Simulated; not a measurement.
# Point defect: As vacancy in InGaAs2

These are results of an electronic-structure code, DFT PBE, scalar-relativistic, plane waves, PAW, not measurements. Settings: 420 eV cutoff, 3×3×3 k-mesh, Gaussian smearing of 0.10 eV, no spin polarisation.

Host crystal, relaxed:

```xyz
4
Lattice="4.2091 0.0000 0.0000 0.0000 4.2091 0.0000 0.0000 0.0000 5.9997" Properties=species:S:1:pos:R:3 pbc="T T T"
In    0.0000    0.0000    2.9999
Ga    2.1045    2.1045    0.0000
As    2.1045    0.0000    4.6154
As    0.0000    2.1045    1.3843
```

Supercell of 32 atoms, rows in host cell vectors: 0 -2 1; -2 0 -1; 2 0 -1. Atoms relax at the host's cell, keeping the symmetry that the supercell leaves at the site. The cell is small, so energies carry finite-size errors of tenths of an eV. The host is a metal. Atoms are taken from and returned to the elements' standard states.

A cell with an odd number of electrons and no spin polarisation is a metal by construction and may be lower with spin.

Defect: As vacancy set at (0.500, 0.000, 0.769) of the host cell. In charge 0 some atom moved by up to 0.6 Å, so the relaxed defect can differ in kind from the start. Before relaxation its nearest neighbours are 2 Ga at 2.52 Å, 2 In at 2.65 Å.

| charge | E_f at the valence band top (eV) | moment (μB) | largest move (Å) | atoms near the site |
| --- | --- | --- | --- | --- |
| 0 | 2.48 | 0.00 | 0.56 | 2 In at 2.13 Å, 2 Ga at 2.84 Å |

Time and hardware: 5 of the runs behind this needed 16 s to 3.9 min of wall time each (median 31 s), on 1 to 4 threads of AMD EPYC 9R45 (Zen 5) or Intel Xeon Platinum 8259CL (Skylake/Cascade Lake), where recorded. For example: PBE single point (32 atoms), 57 s on 4 threads; PBE relaxation (31 atoms), 3.9 min on 4 threads. This isn't a like-for-like benchmark. Some machines were shared with other jobs. The program was a development build.
